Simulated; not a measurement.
CaAs2Pd2:

```
CELL_PARAMETERS angstrom
-2.15490 2.15490 5.11336
2.15490 -2.15490 5.11336
2.15490 2.15490 -5.11336
ATOMIC_POSITIONS crystal
Pd 0.25000 0.75000 0.50000
Pd 0.75000 0.25000 0.50000
As 0.62025 0.62025 0.00000
As 0.37975 0.37975 0.00000
Ca 0.00000 0.00000 0.00000
```

The cell is a database's computed one.

Base run:

* Program: an electronic-structure code
* Functional: LDA
* Potentials or basis: built-in PAW
* Cutoff: 420 eV
* Density cutoff: 1680 eV
* k mesh: 9 × 9 × 9
* Occupations: fermi-dirac, width 0.05 eV
* Spin: no spin polarisation

Its results: band gap on the k mesh none (metal or under the smearing width); pressure -5.7 GPa; largest force 0.384 eV/Å.

Problem. The run is repeated on the same cell with these changes: functional from LDA to r2SCAN; cutoff from 420 eV to 500 eV; density cutoff from 1680 eV to 2000 eV. What comes out?

Solution. Band gap on the k mesh none (metal or under the smearing width); pressure -0.3 GPa; largest force 0.057 eV/Å.

Caveats: the PAW data sets come from PBE, with cores solved anew for the run's functional, which leaves a small shift of forces and pressure.

Not every run made on this cell is shown here.

Wall times with 5 atoms in the input: LDA band structure, 14 s on 2 threads of Intel Xeon Platinum 8488C (Sapphire Rapids); r2SCAN band structure, 16 s on 2 threads of Intel Xeon 6975P-C (Granite Rapids). This isn't a like-for-like benchmark. The hosts were shared, so the times are rough. The program was a development build.
